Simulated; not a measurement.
**InSb: stiffness from a series of strains**

```yaml
crystal:
  lattice:
    - [0.00000, 3.23910, 3.23910]
    - [3.23910, 0.00000, 3.23910]
    - [3.23910, 3.23910, 0.00000]
  atoms:
    - { symbol: In, position: [0.00000, 0.00000, 0.00000] }
    - { symbol: Sb, position: [0.75000, 0.75000, 0.75000] }
```

Atom numbers follow the list: In1, Sb2.

The cell is COD entry 9008853, as deposited and not checked against the literature; nothing was relaxed.

No spin–orbit coupling, which matters for the heavy atoms here.

These are results of DFT, LDA, all-electron LAPW, scalar-relativistic, not measurements.

Sampling and basis: a Γ-centred 10×10×10 k mesh, Fermi–Dirac smearing of 0.03 eV, basis error target 0.25 meV/atom, no spin polarisation.

The strain is applied along the Cartesian axes of the cell as listed (the other components stay zero). Fractional coordinates are held (clamped ions).

σ is the change of stress from the unstrained cell, whose pressure is -0.58 GPa (positive in compression); in σ tension is positive, so slopes are stress–strain coefficients at that pressure. In a metal the k mesh adds noise.

Only quantities that a quadratic follows smoothly over the whole series are listed; rougher ones are left out.

| εzz | σzz (GPa) | σxx (GPa) |
| --- | --- | --- |
| -0.0300 | -1.97 | -1.15 |
| -0.0100 | -0.64 | -0.35 |
| 0.0000 | 0.00 | 0.00 |
| 0.0100 | 0.62 | 0.33 |
| 0.0200 | 1.23 | 0.63 |
| 0.0300 | 1.82 | 0.90 |

Problem. Fit the series and read off the stiffness at zero strain.

Solution. Least-squares fits y = p0 + p1 x + p2 x² to the rows give σzz (GPa): p1 = 63.2, p2 = -82; σxx (GPa): p1 = 34.2, p2 = -140. So C11 = 63 GPa and C12 = 34 GPa, which gives B = (C11 + 2 C12)/3 = 44 GPa.

Problem. One run, at εzz = -0.0200, is withheld. Predict its row.

Solution. The fits give -1.30, -0.74; the run gave -1.29, -0.74.

Run times: 7 timed runs behind this (inputs of 2 atoms) took 80 s to 1.8 min of wall time each (median 98 s), on one thread of Arm Neoverse V1. Launch command: `dft run input.yaml --threads 1 --pin off --max-ram 3072MiB --backend cpu --events-out ev --progress --plain --runs-dir out`. The hosts were shared, and the program was a development build.
